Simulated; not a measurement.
# K3NbHOF7: core levels, part 3 of 3

Wanted: core-level energies of K3NbHOF7, as photoemission would probe them. The cell is an entry of the Crystallography Open Database (COD). Planned: a relaxation, then the dielectric response, then core holes.

DFT, PBE, plane-wave PAW, default files, scalar-relativistic. The steps go on from the part before.

## 4. Core-level binding energies

input.yaml

```yaml
crystal:
  lattice:
    - [4.42, -7.025, 0.0]
    - [4.42, 7.025, 0.0]
    - [-0.4086323608, 0.0, 6.8177649999]
  atoms:
    - { symbol: K, position: [0.8736191468, 0.6730759417, 0.7794118298] }
    - { symbol: K, position: [0.3269240583, 0.1263808532, 0.7205881702] }
    - { symbol: K, position: [0.1263808532, 0.3269240583, 0.2205881702] }
    - { symbol: K, position: [0.6730759417, 0.8736191468, 0.2794118298] }
    - { symbol: K, position: [0.6555439873, 0.3444560127, 0.25] }
    - { symbol: K, position: [0.3444560127, 0.6555439873, 0.75] }
    - { symbol: Nb, position: [0.1670160025, 0.8329839975, 0.25] }
    - { symbol: Nb, position: [0.8329839975, 0.1670160025, 0.75] }
    - { symbol: H, position: [0.5, 0.5, 0.0] }
    - { symbol: H, position: [0.5, 0.5, 0.5] }
    - { symbol: O, position: [0.0420796402, 0.9579203598, 0.25] }
    - { symbol: O, position: [0.9579203598, 0.0420796402, 0.75] }
    - { symbol: F, position: [0.6435779065, 0.6030022767, 0.4793517357] }
    - { symbol: F, position: [0.3969977233, 0.3564220935, 0.0206482643] }
    - { symbol: F, position: [0.3564220935, 0.3969977233, 0.5206482643] }
    - { symbol: F, position: [0.6030022767, 0.6435779065, 0.9793517357] }
    - { symbol: F, position: [0.3163120753, 0.6836879247, 0.25] }
    - { symbol: F, position: [0.6836879247, 0.3163120753, 0.75] }
    - { symbol: F, position: [0.1418102808, 0.7763730593, 0.5301520366] }
    - { symbol: F, position: [0.2236269407, 0.8581897192, 0.9698479634] }
    - { symbol: F, position: [0.8581897192, 0.2236269407, 0.4698479634] }
    - { symbol: F, position: [0.7763730593, 0.1418102808, 0.0301520366] }
    - { symbol: F, position: [0.966763423, 0.5993237892, 0.1754987096] }
    - { symbol: F, position: [0.4006762108, 0.033236577, 0.3245012904] }
    - { symbol: F, position: [0.033236577, 0.4006762108, 0.8245012904] }
    - { symbol: F, position: [0.5993237892, 0.966763423, 0.6754987096] }
kpoints:
  mp_grid: { grid: [3, 3, 3] }
scf:
  occupations: { method: fixed }
hamiltonian:
  xc: pbe
  pseudopotentials: { kind: paw }
output:
  forces: true
  efg:
    quadrupole_moments_barn: { K: 0.0603, Nb: -0.32, H: 0.00285783, O: -0.02558 }
    contact_densities: true
  core_levels:
    shells: { F: "1s", K: "2p" }
    counted_from: valence_top
    eps_inf: [[2.105, 0.0, 0.009], [0.0, 2.192, 0.0], [0.009, 0.0, 2.058]]
```

Launch:

```console
$ dft run input.yaml --threads 4 --pin off --max-ram 8192MiB --backend cpu --events-out ev --progress --plain --runs-dir out
```

Standard output:

```text
Warning: RAYON_NUM_THREADS=4 ignored (pool sized by the plan → 4); use --threads N
Nb: output.efg is read without spin–orbit coupling, which moves field gradients at and beside such atoms by some per cent and up to a factor of two; PAW files take it under magnetization.noncollinear and magnetization.spin_orbit
Engine: dft, x86_64-unknown-linux-gnu
Pseudopotentials: kind: paw
Pseudopotential: K, paw, valence charge 9, recommended cutoff 420 eV (normal), K.paw
Pseudopotential: Nb, paw, valence charge 13, recommended cutoff 420 eV (normal), Nb.paw
Pseudopotential: H, paw, valence charge 1, recommended cutoff 420 eV (normal), H.paw
Pseudopotential: O, paw, valence charge 6, recommended cutoff 420 eV (normal), O.paw
Pseudopotential: F, paw, valence charge 7, recommended cutoff 420 eV (normal), F.paw
Functional definition: PBE
  parameter kappa = 0.804
  parameter beta = 0.06672455060314922
  exchange = pbe_x(kappa = kappa, mu = beta*pi^2/3)
  correlation = pbe_c(beta = beta)
Crystal: 26 atoms, lattice volume = 423.390 Å³
Basis set: ecut = 420 eV, 8253 PW (Γ), exchange–correlation on 120×120×96 points (8 copies of the dense FFT grid, shifted against one another)
Bands: 122, of which v1, the nominal top of the filled ones, is band 96 counted from 1 (95 counted from 0)
Symmetry: 4 space group operations
Space group: C2/c (ITA 15), of the structure as read, at distance tolerance 7.5e-5 Å
k-points: 10 of 27
Non-local potential: K, projectors of the file, l = 0: 3, l = 1: 2, l = 2: 2
Non-local potential: Nb, projectors of the file, l = 0: 3, l = 1: 2, l = 2: 2, l = 3: 1
Non-local potential: H, projectors of the file, l = 0: 2, l = 1: 1
Non-local potential: O, projectors of the file, l = 0: 2, l = 1: 2, l = 2: 1
Non-local potential: F, projectors of the file, l = 0: 2, l = 1: 2, l = 2: 1
PAW form: soft (Blöchl's): semilocal exchange-correlation on the pseudo side does not see the compensation charge
PAW one-centre angular grid: K, 110 points (default); XC on 64 Gauss nodes
PAW one-centre angular grid: Nb, 590 points (default); XC on 64 Gauss nodes
PAW one-centre angular grid: H, 110 points (default); XC on 64 Gauss nodes
PAW one-centre angular grid: O, 110 points (default); XC on 64 Gauss nodes
PAW one-centre angular grid: F, 110 points (default); XC on 64 Gauss nodes
Initial density: superposition of atomic densities (neutral atoms: chi_scale 0, normalization atom), corrected by the library's trained network
Initial wavefunctions: pseudopotential atomic-orbital guess
Functional: x = pbe(κ = 0.804, μ = 0.2195149727645171), c = pbe(β = 0.06672455060314922)
SCF iter   1: F=—  HF=-30843.995866 eV  |F-HF|=—  |Δ(HF+E_count)|=         —  Δρ=2.22e-3  dr2=2.90e-2  ethr=1.77e-3  ⟨swp⟩=4.7  Hψ=4089  notcnv=0  defer=239
preconditioner: auto → Resta (q_TF=auto, 2.391 Å⁻¹)  ε∞=3.0  [insulator: Δε(μ)=4.416 eV  Ē_g=17.015 eV  n_scr=92 (ndim 8)  ℏωp=23.9 eV  f_vac=0.188  ε∞_Penn≈3.0]
SCF iter   2: F=—  HF=-30843.995850 eV  |F-HF|=—  |Δ(HF+E_count)|=   1.57e-5  Δρ=1.28e-3  dr2=8.65e-3  ethr=1.51e-5  ⟨swp⟩=2.2  Hψ=2205  notcnv=0  defer=240
SCF iter   3: F=—  HF=-30843.995152 eV  |F-HF|=—  |Δ(HF+E_count)|=   6.98e-4  Δρ=7.88e-4  dr2=4.60e-3  ethr=4.51e-6  ⟨swp⟩=2.0  Hψ=1721  notcnv=0  defer=240
SCF iter   4: F=—  HF=-30843.994396 eV  |F-HF|=—  |Δ(HF+E_count)|=   7.56e-4  Δρ=4.17e-4  dr2=9.81e-4  ethr=2.39e-6  ⟨swp⟩=2.0  Hψ=1701  notcnv=0  defer=240
SCF iter   5: F=—  HF=-30843.994189 eV  |F-HF|=—  |Δ(HF+E_count)|=   2.07e-4  Δρ=1.68e-4  dr2=1.49e-4  ethr=5.11e-7  ⟨swp⟩=2.1  Hψ=1702  notcnv=0  defer=201
SCF iter   6: F=—  HF=-30843.994184 eV  |F-HF|=—  |Δ(HF+E_count)|=   4.25e-6  Δρ=6.39e-5  dr2=1.23e-5  ethr=7.75e-8  ⟨swp⟩=2.0  Hψ=1481  notcnv=0  defer=199
SCF iter   7: F=—  HF=-30843.993793 eV  |F-HF|=—  |Δ(HF+E_count)|=   3.91e-4  Δρ=2.62e-5  dr2=1.69e-6  ethr=6.40e-9  ⟨swp⟩=2.8  Hψ=1847  notcnv=0  defer=199
SCF iter   8: F=—  HF=-30843.993794 eV  |F-HF|=—  |Δ(HF+E_count)|=   6.53e-7  Δρ=7.06e-6  dr2=1.57e-7  ethr=8.78e-10  ⟨swp⟩=3.0  Hψ=1965  notcnv=0  defer=199
SCF iter   9: F=-30843.993794 eV  HF=-30843.993794 eV  |F-HF|=6.45e-9  |Δ(HF+E_count)|=   1.60e-7  Δρ=3.25e-6  dr2=3.12e-8  ethr=5.21e-11  ⟨swp⟩=13.7  Hψ=6866  notcnv=0
SCF 1 converged in 9 iterations: F = -30843.993794 eV  dr2 = 3.12e-8
── core hole 1/6: 2p of K 0 ──
── 2p of K 0: 287.248 eV over the cell without the hole, in 14 iterations ──
── core hole 2/6: 2p of K 4 ──
── 2p of K 4: 287.497 eV over the cell without the hole, in 14 iterations ──
── core hole 3/6: 1s of F 12 ──
── 1s of F 12: 678.750 eV over the cell without the hole, in 14 iterations ──
── core hole 4/6: 1s of F 16 ──
── 1s of F 16: 677.725 eV over the cell without the hole, in 15 iterations ──
── core hole 5/6: 1s of F 18 ──
── 1s of F 18: 679.042 eV over the cell without the hole, in 14 iterations ──
── core hole 6/6: 1s of F 22 ──
── 1s of F 22: 678.936 eV over the cell without the hole, in 15 iterations ──
SCF converged after 9 iterations
Free energy (F): -30843.993794 eV
Harris-Foulkes:  -30843.993794 eV  (|F-HF|=6.45e-9)
Internal energy: -30843.993794 eV  (E = F + TS)
E sigma→0 (E₀):  -30843.993794 eV
Fermi energy:    1.356918 eV
--- Per-component energies (eV) ---
  E_band       = -1797.360604
  E_kinetic    = 5582.535524
  E_local      = -16541.134843  (includes V_loc(G=0)·N_el)
  E_nonlocal   = 1429.966584
  E_hartree    = 6087.210002
  E_xc         = -2449.326020
  E_vxc        = -3063.596129  (∫ρ·V_xc dr)
  E_paw        = -13957.417900  (= ΣΔE_a)
  E_vpaw       = -1379.576446  (= ΣTr[D̂ρ^β])
  E_aug_tail   = 0.031992  (compensation charges beyond the density's cutoff)
  E_ewald      = -10995.859134
  E_smearing   = -0.000000  (= −TS)
  E_closure    = 0.000000  (closes the sum)
  Σ components = -30843.993794   (vs F -30843.993794, Δ=0.00e0)
--- Forces (eV/Å), atoms counted from 1 ---
  atom   1  K      0.00115372     0.00039104    -0.00025246
  atom   2  K     -0.00115372     0.00039104     0.00025246
  atom   3  K     -0.00115372    -0.00039104     0.00025246
  atom   4  K      0.00115372    -0.00039104    -0.00025246
  atom   5  K     -0.00000000    -0.00032273     0.00000000
  atom   6  K      0.00000000     0.00032273     0.00000000
  atom   7  Nb    -0.00000000     0.00847410     0.00000000
  atom   8  Nb     0.00000000    -0.00847410     0.00000000
  atom   9  H     -0.00000000    -0.00000000    -0.00000000
  atom  10  H      0.00000000     0.00000000     0.00000000
  atom  11  O     -0.00000000    -0.00643159     0.00000000
  atom  12  O      0.00000000     0.00643159     0.00000000
  atom  13  F     -0.00080516     0.00053628     0.00020183
  atom  14  F      0.00080516     0.00053628    -0.00020183
  atom  15  F      0.00080516    -0.00053628    -0.00020183
  atom  16  F     -0.00080516    -0.00053628     0.00020183
  atom  17  F      0.00000000     0.00013691     0.00000000
  atom  18  F     -0.00000000    -0.00013691     0.00000000
  atom  19  F     -0.00009453    -0.00128094    -0.00136427
  atom  20  F      0.00009453    -0.00128094     0.00136427
  atom  21  F      0.00009453     0.00128094     0.00136427
  atom  22  F     -0.00009453     0.00128094    -0.00136427
  atom  23  F     -0.00089995    -0.00104014     0.00031305
  atom  24  F      0.00089995    -0.00104014    -0.00031305
  atom  25  F      0.00089995     0.00104014    -0.00031305
  atom  26  F     -0.00089995     0.00104014     0.00031305
  max |Σ_I F_I| component: 4.34e-19 eV/Å
--- PAW observables at the nuclei: V_zz in 10²¹ V/m², potentials from the cell's mean, atoms counted from 1 ---
  atom   1  K  V_zz =    -1.337319   η = 0.0817   by run symmetry: allowed   C_q = -1.9499 MHz
            electrostatic potential = -2064.114773 V   contact ρ = 34766.458658 e/Å³
  atom   2  K  V_zz =    -1.337319   η = 0.0817   by run symmetry: allowed   C_q = -1.9499 MHz
            electrostatic potential = -2064.114773 V   contact ρ = 34766.458658 e/Å³
  atom   3  K  V_zz =    -1.337319   η = 0.0817   by run symmetry: allowed   C_q = -1.9499 MHz
            electrostatic potential = -2064.114773 V   contact ρ = 34766.458658 e/Å³
  atom   4  K  V_zz =    -1.337319   η = 0.0817   by run symmetry: allowed   C_q = -1.9499 MHz
            electrostatic potential = -2064.114773 V   contact ρ = 34766.458658 e/Å³
  atom   5  K  V_zz =    +1.197086   η = 0.5171   by run symmetry: allowed   C_q = +1.7454 MHz
            electrostatic potential = -2063.889457 V   contact ρ = 34766.407952 e/Å³
  atom   6  K  V_zz =    +1.197086   η = 0.5171   by run symmetry: allowed   C_q = +1.7454 MHz
            electrostatic potential = -2063.889457 V   contact ρ = 34766.407952 e/Å³
  atom   7  Nb V_zz =   -15.650330   η = 0.1437   by run symmetry: allowed   C_q = +121.0955 MHz
            electrostatic potential = -6127.077278 V   contact ρ = 540930.517709 e/Å³
  atom   8  Nb V_zz =   -15.650330   η = 0.1437   by run symmetry: allowed   C_q = +121.0955 MHz
            electrostatic potential = -6127.077278 V   contact ρ = 540930.517709 e/Å³
  atom   9  H  V_zz =    +0.846398   η = 0.1859   by run symmetry: allowed   C_q = +0.0585 MHz
            electrostatic potential = -35.287071 V   contact ρ = 2.169429 e/Å³
  atom  10  H  V_zz =    +0.846398   η = 0.1859   by run symmetry: allowed   C_q = +0.0585 MHz
            electrostatic potential = -35.287071 V   contact ρ = 2.169429 e/Å³
  atom  11  O  V_zz =    -5.312251   η = 0.0487   by run symmetry: allowed   C_q = +3.2857 MHz
            electrostatic potential = -618.892910 V   contact ρ = 2160.043655 e/Å³
  atom  12  O  V_zz =    -5.312251   η = 0.0487   by run symmetry: allowed   C_q = +3.2857 MHz
            electrostatic potential = -618.892910 V   contact ρ = 2160.043655 e/Å³
  atom  13  F  V_zz =   +10.430953   η = 0.0960   by run symmetry: allowed
            electrostatic potential = -735.384578 V   contact ρ = 3126.800564 e/Å³
  atom  14  F  V_zz =   +10.430953   η = 0.0960   by run symmetry: allowed
            electrostatic potential = -735.384578 V   contact ρ = 3126.800564 e/Å³
  atom  15  F  V_zz =   +10.430953   η = 0.0960   by run symmetry: allowed
            electrostatic potential = -735.384578 V   contact ρ = 3126.800564 e/Å³
  atom  16  F  V_zz =   +10.430953   η = 0.0960   by run symmetry: allowed
            electrostatic potential = -735.384578 V   contact ρ = 3126.800564 e/Å³
  atom  17  F  V_zz =    +2.372927   η = 0.0535   by run symmetry: allowed
            electrostatic potential = -735.822035 V   contact ρ = 3127.344551 e/Å³
  atom  18  F  V_zz =    +2.372927   η = 0.0535   by run symmetry: allowed
            electrostatic potential = -735.822035 V   contact ρ = 3127.344551 e/Å³
  atom  19  F  V_zz =    +5.056231   η = 0.7440   by run symmetry: allowed
            electrostatic potential = -734.524686 V   contact ρ = 3127.513769 e/Å³
  atom  20  F  V_zz =    +5.056231   η = 0.7440   by run symmetry: allowed
            electrostatic potential = -734.524686 V   contact ρ = 3127.513769 e/Å³
  atom  21  F  V_zz =    +5.056231   η = 0.7440   by run symmetry: allowed
            electrostatic potential = -734.524686 V   contact ρ = 3127.513769 e/Å³
  atom  22  F  V_zz =    +5.056231   η = 0.7440   by run symmetry: allowed
            electrostatic potential = -734.524686 V   contact ρ = 3127.513769 e/Å³
  atom  23  F  V_zz =    +4.886618   η = 0.8126   by run symmetry: allowed
            electrostatic potential = -734.566417 V   contact ρ = 3127.654861 e/Å³
  atom  24  F  V_zz =    +4.886618   η = 0.8126   by run symmetry: allowed
            electrostatic potential = -734.566417 V   contact ρ = 3127.654861 e/Å³
  atom  25  F  V_zz =    +4.886618   η = 0.8126   by run symmetry: allowed
            electrostatic potential = -734.566417 V   contact ρ = 3127.654861 e/Å³
  atom  26  F  V_zz =    +4.886618   η = 0.8126   by run symmetry: allowed
            electrostatic potential = -734.566417 V   contact ρ = 3127.654861 e/Å³
--- Band table (eV; the first three rows and the last of 10) ---
  k-point 0: bands = ["-52.5090", "-52.5090", "-28.8650", "-28.8643", "-28.8340", "-28.8339", "-28.7669", "-28.7666", "-24.9115", "-24.9078", "-24.6790", "-24.6700", "-24.6685", "-24.6609", "-19.7497", "-19.7347", "-19.6804", "-19.6625", "-19.6503", "-19.6394", "-19.1359", "-19.1331", "-19.1082", "-19.0633", "-18.4991", "-18.4825", "-18.2006", "-18.2005", "-13.0575", "-13.0066", "-8.4759", "-8.4676", "-8.4465", "-8.4277", "-8.4102", "-8.4099", "-8.2322", "-8.2256", "-8.2200", "-8.2085", "-8.2071", "-8.2044", "-8.1946", "-8.1927", "-8.1443", "-8.1424", "-8.1373", "-8.1123", "-3.7725", "-3.7313", "-2.8299", "-2.7841", "-2.4684", "-2.4233", "-2.1192", "-1.9279", "-1.7486", "-1.7296", "-1.7077", "-1.6195", "-1.3433", "-1.2199", "-1.1077", "-1.0087", "-0.9599", "-0.8620", "-0.7312", "-0.7277", "-0.6477", "-0.5827", "-0.5589", "-0.5472", "-0.4830", "-0.4487", "-0.3755", "-0.2464", "-0.2025", "-0.1982", "-0.0750", "0.0649", "0.2798", "0.2807", "0.2828", "0.3614", "0.4211", "0.5620", "0.6224", "0.6302", "0.7128", "0.7183", "0.9971", "1.0894", "1.1113", "1.2409", "1.2866", "1.3569", "5.7488", "5.7814", "6.8149", "6.8752", "6.9204", "7.0147", "7.8354", "8.9428", "9.1904", "9.8205", "10.3134", "10.5234", "10.8434", "10.8673", "10.9320", "11.1252", "11.4131", "11.4360", "11.5486", "11.6525", "11.6595", "11.7276", "11.8391", "12.0997", "12.1874", "12.2148"]
[... 3 lines left out ...]
--- Core levels from the valence top (as output.core_levels.counted_from types it; a hole's nearest image at 6.8 Å) ---
  the holes have spin, beside a run without
  atom         alike  shell      binding/eV   shift/eV difference/eV images/eV   SCF
  K 0              4     2p         289.867     +0.000       287.248    +1.288    14
  K 4              2     2p         290.138     +0.271       287.497    +1.288    14
  F 12             4     1s         681.413     +0.000       678.750    +1.288    14
  F 16             2     1s         680.240     -1.173       677.725    +1.288    15
  F 18             4     1s         681.745     +0.332       679.042    +1.288    14
  F 22             4     1s         681.507     +0.095       678.936    +1.288    15
  the dataset of K with a 2p hole: scattering error 0.002 eV (0.006 eV in the local channel); free atom: scalar-relativistic, large and small components
  the two lines of K's 2p: 2p1/2 +1.862 eV and 2p3/2 -0.931 eV off its levels, 1 : 2 in strength
  the dataset of F with a 1s hole: scattering error 0.016 eV (0.001 eV in the local channel); free atom: scalar-relativistic, large and small components
  F 16 1s: large_charge_moments, no_plateau
  F 18 1s: no_plateau
  F 22 1s: large_charge_moments, no_plateau
  the highest filled level without a hole stands at 1.3569 eV, at the point (0.0000, 0.0000, 0.0000)
  K 0 2p: the alignment adds -0.0258 eV (standard deviation 0.0876 over 15 far atoms)
  K 4 2p: the alignment adds -0.0046 eV (standard deviation 0.0969 over 15 far atoms)
  F 12 1s: the alignment adds +0.0178 eV (standard deviation 0.0623 over 17 far atoms)
  F 16 1s: the alignment adds -0.1302 eV (standard deviation 0.3059 over 14 far atoms)
  F 18 1s: the alignment adds +0.0577 eV (standard deviation 0.0730 over 14 far atoms)
  F 22 1s: the alignment adds -0.0742 eV (standard deviation 0.2414 over 14 far atoms)
  a level is its difference with the images' term at an eps_inf of [[2.105, 0, 0.009], [0, 2.192, 0], [0.009, 0, 2.058]], the alignment and the highest filled level
```

Wall time 8 min (4 threads of Intel Xeon at 2.70GHz, shared host); peak memory 2.1 GiB.

Binding energies from the valence-band top:

```
atom  shell  alike  binding, weighted centre (eV)  shift (eV)  image term (eV)                  lines (eV)
 K 1     2p      4                         289.87       +0.00             1.29  2p1/2 291.73, 2p3/2 288.94
 K 5     2p      2                         290.14       +0.27             1.29  2p1/2 292.00, 2p3/2 289.21
F 13     1s      4                         681.41       +0.00             1.29                         one
F 17     1s      2                         680.24       -1.17             1.29                         one
F 19     1s      4                         681.74       +0.33             1.29                         one
F 23     1s      4                         681.51       +0.09             1.29                         one
```

Atoms are counted from 1 here and from 0 in the log's table.

Simulated K 2p line (Gaussians 0.9 eV wide):

binding energy (eV), intensity and a bar:
```
   286.44          0 
   286.87          0 
   287.27          0 
   287.70          0 
   288.14          9 ###
   288.57         53 ################
   288.97         99 ##############################
   289.40         64 ###################
   289.83         14 ####
   290.27          1 
   290.67          1 
   291.10         10 ###
   291.53         39 ############
   291.96         47 ##############
   292.37         20 ######
   292.80          3 #
   293.23          0 
   293.66          0 
   294.07          0 
   294.50          0
```

## 5. Summary of results

This closing draws on all 3 parts.

| quantity | value |
| --- | --- |
| ε∞, principal values | 2.06, 2.11, 2.19 |
| K 2p binding energy (weighted centre of the two lines) | 289.87 to 290.14 eV; offsets 2p1/2 +1.86 eV, 2p3/2 -0.93 eV |
| F 1s binding energy | 680.24 to 681.74 eV |
| state (step 2) | gap on the mesh 4.39 eV, largest force 0.009 eV/Å, pressure 1.5 GPa |
| V_zz by site, step 2 (10²¹ V/m²) | Nb -15.65, F13 10.43, O -5.31, K1 -1.34, H 0.85 (the largest of each element) |
| largest C_Q in size, step 2 | 121 MHz, ⁹³Nb at Nb |

The electronic dielectric constant averages 2.1 and is anisotropic (2.1 to 2.2). The 2 K holes spread over 0.27 eV, which a laboratory spectrometer would hardly resolve. The 4 F holes spread over 1.50 eV, enough to resolve in a good spectrum. The levels are counted from the valence top. Shifts between sites are more reliable than absolute values, which at this level can be off by an eV or more. Multiplets and satellites aren't calculated. A hole's nearest image is 6.8 Å away in this 26-atom cell. The program doubts some values: the hole's higher moments are large (F); the potential far from the hole hasn't levelled off (F). Site Nb (1 O at 1.76 Å, 5 F at 1.97–2.10 Å) carries the largest gradient. The program warns that gradients near heavy atoms lack spin–orbit coupling.

The gaps are Kohn-Sham values of a semilocal functional, not quasiparticle or optical gaps. Such gaps usually fall short of the measured ones.
